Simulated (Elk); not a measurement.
# How settings move the results for YN

```xyz
2
Lattice="0.0000 2.4484 2.4484 2.4484 0.0000 2.4484 2.4484 2.4484 0.0000" Properties=species:S:1:pos:R:3 pbc="T T T"
Y     0.0000    0.0000    0.0000
N     2.4484    2.4484    2.4484
```

Atom numbers follow the list: Y1, N2.

Structure from Materials Project entry mp-2114 (possibly hypothetical), not relaxed further.

Sphere radii of the base run: Y 2.51, N 1.74 bohr.

The calculation used Elk 11.2.3 with local patches, DFT, PBE, all-electron APW+lo, Dirac cores, scalar-relativistic bands.

The runs use a Γ-centred 12×12×12 k mesh, Fermi–Dirac smearing of 0.0544 eV, R·Kmax = 8 on the mean sphere radius, lmax = 10, no spin polarisation; no run of a second program bears this one out, and levels, gaps and moments can depend on Elk's basis and start. One setting is then changed at a time. Where lmaxapw falls under 7, lmaxo is cut to it too; an energy that falls with a smaller angular cutoff is a truncation error, not a better state.

```tsv
lmaxapw	free energy less the base's (meV/atom)	gap on the mesh (eV)	Y1 1s below the valence-band top (eV)	charge in the sphere of Y1 (e)	loops	basis size at Γ
10 (base)	0.0	0.198	16852.88	36.745	19	190
4	?	0.201	16852.92	36.736	19	190
12	0.5	0.198	16852.88	36.745	19	190
```

Question: What belongs in the row "4", column "free energy less the base's (meV/atom)"?

Answer: -262.

Timing: 3 timed runs behind this (inputs of 2 atoms) needed 26 to 72 s of wall time each, on one thread of Intel Xeon 6975P-C (Granite Rapids), where recorded. Some hosts were shared with other jobs, which can slow a run.
